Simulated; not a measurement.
BaCd$_{2}$P$_{2}$ (P-3m1), stationary points along a deformation path

All numbers below come from DFT PBEsol, scalar-relativistic, plane waves, PAW. Cutoff 420 eV, Γ-centred 9×9×4 k-points, Gaussian smearing of 0.05 eV. Spin–orbit coupling is left out, which matters for the heavy elements here. No spin polarisation. Energies are free energies at this smearing, counted from the undisturbed cell; pressure is positive in compression.

Zero of the scan (as given, not relaxed at this level; it stands at -2.6 GPa, and it needn't be the usual structure):

```yaml
crystal:
  lattice:
    - [4.43720, 0.00000, 0.00000]
    - [-2.21860, 3.84273, 0.00000]
    - [0.00000, 0.00000, 7.61485]
  atoms:
    - { symbol: Ba, position: [0.00000, 0.00000, 0.00000] }
    - { symbol: Cd, position: [0.66667, 0.33333, 0.36969] }
    - { symbol: Cd, position: [0.33333, 0.66667, 0.63031] }
    - { symbol: P, position: [0.66667, 0.33333, 0.73157] }
    - { symbol: P, position: [0.33333, 0.66667, 0.26843] }
```

At fixed volume and fractional coordinates, lengths along (0.000, 0.000, 1.000) are scaled against those across it; ρ is that ratio over its starting value. V = 25.968 Å³/atom. Δσ is the stress along the axis less the mean stress across it (compression positive).

| ρ | ΔE (meV/atom) | Δσ (GPa) | space group |
| --- | --- | --- | --- |
| 0.850 | 101.8 | 11.78 | P-3m1 |
| 0.920 | 26.6 | 5.91 | P-3m1 |
| 0.960 | 6.3 | 2.89 | P-3m1 |
| 1.000 | 0.0 | -0.01 | P-3m1 |
| 1.050 | 9.2 | -3.47 | P-3m1 |
| 1.100 | 34.9 | -6.76 | P-3m1 |
| 1.200 | 126.9 | -12.81 | P-3m1 |

Question: How does the stress give the slope of the energy, and where is the energy stationary?

Answer: Along the path d ln(length) is 2/3 d ln ρ on the axis and −1/3 d ln ρ across it, so dE/d ln ρ = −(2/3) V Δσ: the energy falls with ρ where Δσ is positive. Δσ vanishes or changes sign at ρ = 1.000 (P-3m1), a minimum at 0.0 meV/atom. Pairs of stationary points between two samples would go unseen, and could change a minimum read from distant neighbours into a maximum.

Question: Integrate that slope from ρ = 1 to 0.850 by the trapezoid rule.

Answer: With V/N in Å³ and 1 eV/Å³ = 160.2 GPa the slopes at ρ = 1.000, 0.960, 0.920, 0.850 are 1, -312, -638, -1273 meV/atom per unit of ln ρ. The steps add 6.3 + 20.2 + 75.6 = 102.2 meV/atom, against 101.8 from the energies; the trapezoid rule misses the curvature of the slope within each step.

Forces appear on the atoms along this scan, and letting them relax would lower the energy and soften the response. The gap closes along the scan, which can put kinks into the curve.

Time and hardware: 7 of the runs behind this (PBEsol single point; inputs of 5 atoms) needed 10 to 12 s of wall time each (median 11 s), on one thread (processor not recorded). The program was a development build.
